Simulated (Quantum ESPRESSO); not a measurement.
Set up this calculation in Quantum ESPRESSO 7.5, as the native input.

* Task: band structure
* Functional: LDA
* Potentials or basis: PseudoDojo 0.4.1 SR LDA standard
* Cutoff: 1143 eV
* Density cutoff: 4572 eV
* k mesh: 10 × 10 × 10
* Occupations: fermi-dirac, width 0.05 eV
* Spin: no spin polarisation
* Form of the LDA correlation: PW92
* Mixing beta: 0.5
* Most SCF iterations: 120
* SCF threshold: 4e-10 Ry

ZrN:

```
CELL_PARAMETERS angstrom
0.00000 2.30000 2.30000
2.30000 0.00000 2.30000
2.30000 2.30000 0.00000
ATOMIC_POSITIONS crystal
Zr 0.50000 0.50000 0.50000
N 0.00000 0.00000 0.00000
```

The input as run:

pw.in

```
&CONTROL
  calculation = 'scf'
  prefix = 'pwscf'
  outdir = './tmp'
  pseudo_dir = './pseudo'
  tprnfor = .true.
  tstress = .true.
  disk_io = 'low'
/
&SYSTEM
  ibrav = 0
  A = 3.25269119
  nat = 2
  ntyp = 2
  ecutwfc = 84
  nbnd = 15
  occupations = 'smearing'
  smearing = 'fd'
  degauss = 0.00367493
/
&ELECTRONS
  conv_thr = 4d-10
  electron_maxstep = 120
  mixing_beta = 0.5
/
ATOMIC_SPECIES
Zr    91.2240 Zr.upf
N     14.0070 N.upf
CELL_PARAMETERS alat
   0.0000000000    0.7071067819    0.7071067819
   0.7071067819    0.0000000000    0.7071067819
   0.7071067819    0.7071067819    0.0000000000
ATOMIC_POSITIONS alat
Zr     0.7071067819    0.7071067819    0.7071067819
N      0.0000000000    0.0000000000    0.0000000000
K_POINTS automatic
10 10 10 0 0 0
```

bands.in

```
&CONTROL
  calculation = 'bands'
  prefix = 'pwscf'
  outdir = './tmp'
  pseudo_dir = './pseudo'
  disk_io = 'low'
  verbosity = 'high'
/
&SYSTEM
  ibrav = 0
  A = 3.25269119
  nat = 2
  ntyp = 2
  ecutwfc = 84
  nbnd = 15
  occupations = 'smearing'
  smearing = 'fd'
  degauss = 0.00367493
/
&ELECTRONS
  conv_thr = 1d-08
  electron_maxstep = 120
  mixing_beta = 0.5
  diago_full_acc = .true.
/
ATOMIC_SPECIES
Zr    91.2240 Zr.upf
N     14.0070 N.upf
CELL_PARAMETERS alat
   0.0000000000    0.7071067819    0.7071067819
   0.7071067819    0.0000000000    0.7071067819
   0.7071067819    0.7071067819    0.0000000000
ATOMIC_POSITIONS alat
Zr     0.7071067819    0.7071067819    0.7071067819
N      0.0000000000    0.0000000000    0.0000000000
K_POINTS crystal
60
 0.0000000000  0.0000000000  0.0000000000 1
 0.0625000000  0.0000000000  0.0625000000 1
 0.1250000000  0.0000000000  0.1250000000 1
 0.1875000000  0.0000000000  0.1875000000 1
 0.2500000000  0.0000000000  0.2500000000 1
 0.3125000000  0.0000000000  0.3125000000 1
 0.3750000000  0.0000000000  0.3750000000 1
 0.4375000000  0.0000000000  0.4375000000 1
 0.5000000000  0.0000000000  0.5000000000 1
 0.5000000000  0.0625000000  0.5625000000 1
 0.5000000000  0.1250000000  0.6250000000 1
 0.5000000000  0.1875000000  0.6875000000 1
 0.5000000000  0.2500000000  0.7500000000 1
 0.4375000000  0.3125000000  0.7500000000 1
 0.3750000000  0.3750000000  0.7500000000 1
 0.3375000000  0.3375000000  0.6750000000 1
 0.3000000000  0.3000000000  0.6000000000 1
 0.2625000000  0.2625000000  0.5250000000 1
 0.2250000000  0.2250000000  0.4500000000 1
 0.1875000000  0.1875000000  0.3750000000 1
 0.1500000000  0.1500000000  0.3000000000 1
 0.1125000000  0.1125000000  0.2250000000 1
 0.0750000000  0.0750000000  0.1500000000 1
 0.0375000000  0.0375000000  0.0750000000 1
 0.0000000000  0.0000000000  0.0000000000 1
 0.0625000000  0.0625000000  0.0625000000 1
 0.1250000000  0.1250000000  0.1250000000 1
 0.1875000000  0.1875000000  0.1875000000 1
 0.2500000000  0.2500000000  0.2500000000 1
 0.3125000000  0.3125000000  0.3125000000 1
 0.3750000000  0.3750000000  0.3750000000 1
 0.4375000000  0.4375000000  0.4375000000 1
 0.5000000000  0.5000000000  0.5000000000 1
 0.5250000000  0.4500000000  0.5250000000 1
 0.5500000000  0.4000000000  0.5500000000 1
 0.5750000000  0.3500000000  0.5750000000 1
 0.6000000000  0.3000000000  0.6000000000 1
 0.6250000000  0.2500000000  0.6250000000 1
 0.5833333333  0.2500000000  0.6666666667 1
 0.5416666667  0.2500000000  0.7083333333 1
 0.5000000000  0.2500000000  0.7500000000 1
 0.5000000000  0.2857142857  0.7142857143 1
 0.5000000000  0.3214285714  0.6785714286 1
 0.5000000000  0.3571428571  0.6428571429 1
 0.5000000000  0.3928571429  0.6071428571 1
 0.5000000000  0.4285714286  0.5714285714 1
 0.5000000000  0.4642857143  0.5357142857 1
 0.5000000000  0.5000000000  0.5000000000 1
 0.4821428571  0.4821428571  0.5357142857 1
 0.4642857143  0.4642857143  0.5714285714 1
 0.4464285714  0.4464285714  0.6071428571 1
 0.4285714286  0.4285714286  0.6428571429 1
 0.4107142857  0.4107142857  0.6785714286 1
 0.3928571429  0.3928571429  0.7142857143 1
 0.3750000000  0.3750000000  0.7500000000 1
 0.6250000000  0.2500000000  0.6250000000 1
 0.5937500000  0.1875000000  0.5937500000 1
 0.5625000000  0.1250000000  0.5625000000 1
 0.5312500000  0.0625000000  0.5312500000 1
 0.5000000000  0.0000000000  0.5000000000 1
```

Potentials or basis: PseudoDojo 0.4.1 SR LDA standard.

Run with:

```console
$ OMP_NUM_THREADS=1 pw.x -in pw.in > pw.out
$ OMP_NUM_THREADS=1 pw.x -in bands.in > bands.out
```

Results of the run:

The pressure is -12.3 GPa and the band gap on the k mesh is none (metal or under the smearing width).

Run time: 43 s on 1 thread of Arm Neoverse V2, with other jobs on the host, peak memory 0.09 GiB.
